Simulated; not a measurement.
Geometry optimisation: input, command and trajectory.

```yaml
crystal:
  lattice:
    - [4.5015995055, 0.0, 0.0]
    - [0.0, 2.7491422624, 0.0]
    - [0.0, 0.0, 4.9696396579]
  atoms:
    - { symbol: Mo, position: [0.25, 0.0, 0.1630734753] }
    - { symbol: Mo, position: [0.75, 0.0, 0.8369265247] }
    - { symbol: Pt, position: [0.25, 0.5, 0.6645418836] }
    - { symbol: Pt, position: [0.75, 0.5, 0.3354581164] }
basis:
  ecutwfc: 420
kpoints:
  mp_grid: { grid: [10, 16, 8] }
hamiltonian:
  xc: pbe
  dispersion: d3bj
scf:
  occupations: { method: gaussian, width: 0.1 }
output:
  forces: true
  stress: true
  eigenvalues: true
relax:
  adjacent_minimum: "off"
  f_tol: 0.005
  max_steps: 50
  cell: { stress_tol: 0.05 }
```

```bash
dft run input.yaml --threads 1 --pin off --max-ram 2560MiB --backend cpu --events-out ev --progress --plain --runs-dir out
```

Level of theory: DFT PBE+D3(BJ), scalar-relativistic, plane waves, PAW.

Of 5 frames 5 are shown, positions in Å and forces in eV/Å; the SCF threshold varies from step to step. Steps run on the plane waves of an earlier cell, with a Pulay correction in the pressure. The basis is chosen afresh for the last frame, the zero of the energies, and at times for earlier ones too; energy and pressure step there, also at an unchanged geometry. The mark taken_back stands on steps that the optimiser undid.

```xyz
4
Lattice="4.5016 0.0000 0.0000 0.0000 2.7491 0.0000 0.0000 0.0000 4.9696" Properties=species:S:1:pos:R:3:forces:R:3 pbc="T T T" step=1 free_energy_over_end_meV_per_atom=11.56 pressure_GPa=-8.11
Mo    1.1254    0.0000    0.8104    0.0000    0.0000   -0.0013
Mo    3.3762    0.0000    4.1592    0.0000    0.0000    0.0013
Pt    1.1254    1.3746    3.3025    0.0000    0.0000    0.0027
Pt    3.3762    1.3746    1.6671    0.0000    0.0000   -0.0027
4
Lattice="4.3724 0.0000 0.0000 0.0000 2.6695 0.0000 0.0000 0.0000 4.7843" Properties=species:S:1:pos:R:3:forces:R:3 pbc="T T T" step=2 free_energy_over_end_meV_per_atom=66.63 pressure_GPa=23.47 taken_back
Mo    1.0931    0.0000    0.7811    0.0000    0.0000    0.0156
Mo    3.2793    0.0000    4.0031    0.0000    0.0000   -0.0156
Pt    1.0931    1.3348    3.1775    0.0000    0.0000   -0.0041
Pt    3.2793    1.3348    1.6068    0.0000    0.0000    0.0041
4
Lattice="4.4656 0.0000 0.0000 0.0000 2.7251 0.0000 0.0000 0.0000 4.9258" Properties=species:S:1:pos:R:3:forces:R:3 pbc="T T T" step=3 free_energy_over_end_meV_per_atom=0.02 pressure_GPa=-1.07
Mo    1.1164    0.0000    0.8029    0.0000    0.0000    0.0090
Mo    3.3492    0.0000    4.1229    0.0000    0.0000   -0.0090
Pt    1.1164    1.3626    3.2723    0.0000    0.0000   -0.0024
Pt    3.3492    1.3626    1.6536    0.0000    0.0000    0.0024
4
Lattice="4.4611 0.0000 0.0000 0.0000 2.7222 0.0000 0.0000 0.0000 4.9183" Properties=species:S:1:pos:R:3:forces:R:3 pbc="T T T" step=4 free_energy_over_end_meV_per_atom=-0.19 pressure_GPa=-0.02
Mo    1.1153    0.0000    0.8025    0.0000    0.0000   -0.0021
Mo    3.3458    0.0000    4.1159    0.0000    0.0000    0.0021
Pt    1.1153    1.3611    3.2675    0.0000    0.0000   -0.0043
Pt    3.3458    1.3611    1.6509    0.0000    0.0000    0.0043
4
Lattice="4.4611 0.0000 0.0000 0.0000 2.7222 0.0000 0.0000 0.0000 4.9183" Properties=species:S:1:pos:R:3:forces:R:3 pbc="T T T" step=5 free_energy_over_end_meV_per_atom=0.00 pressure_GPa=-0.01
Mo    1.1153    0.0000    0.8025    0.0000    0.0000   -0.0021
Mo    3.3458    0.0000    4.1159    0.0000    0.0000    0.0021
Pt    1.1153    1.3611    3.2675    0.0000    0.0000   -0.0043
Pt    3.3458    1.3611    1.6509    0.0000    0.0000    0.0043
```

It took 86 s on 1 thread of Intel(R) Xeon(R) 6975P-C (Granite Rapids), on a shared host, peak memory 0.74 GiB.

Spin–orbit coupling is left out, which can shift energies with elements as heavy as these.